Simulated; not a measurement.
A run of the program is set up as follows.

The input input.yaml:

```yaml
crystal:
  lattice:
    - [3.6613, 0.0, 0.0]
    - [-1.83065, 3.1707788109, 0.0]
    - [0.0, 0.0, 5.3562]
  atoms:
    - { symbol: Se, position: [0.6666666667, 0.3333333333, 0.75] }
    - { symbol: Se, position: [0.3333333333, 0.6666666667, 0.25] }
    - { symbol: Ni, position: [0.0, 0.0, 0.5], spin: 1.0 }
    - { symbol: Ni, position: [0.0, 0.0, 0.0], spin: 1.0 }
hamiltonian:
  xc: pbe
  pseudopotentials: { kind: paw }
magnetization:
  spin_polarized: true
kpoints:
  mp_grid: { grid: [8, 8, 5] }
scf:
  occupations: { method: gaussian, width: 0.013 }
output:
  forces: true
  stress: true
  eigenvalues: true
  write_density: true
  write_potential: true
  elf: true
  volumetric_format: npy
```

Potentials or basis: built-in PAW.

Launch:

```sh
$ dft run input.yaml --threads 2 --pin off --max-ram 5632MiB --backend cpu --events-out ev --progress --plain --runs-dir out
```

Question: Predict the net moment.

Answer: -0.03 μB per cell.

Question: Estimate the band gap on the k mesh.

Answer: None (metal or under the smearing width).

Stress tensor (GPa, compression positive):
```
 0.75  0.00  0.00
 0.00  0.75  0.00
 0.00  0.00 -1.96
```

Caveat: the starting moments weren't kept. With open d or f shells a metallic result of PBE can be an artefact of self-interaction; +U or a hybrid may open a gap.

Time and hardware: a run of the PBE single point behind this (4 atoms in its input) took 61 s (wall time) on 2 threads of Arm Neoverse V1, with a peak memory of 0.84 GiB. The host was shared, and the program was a development build.
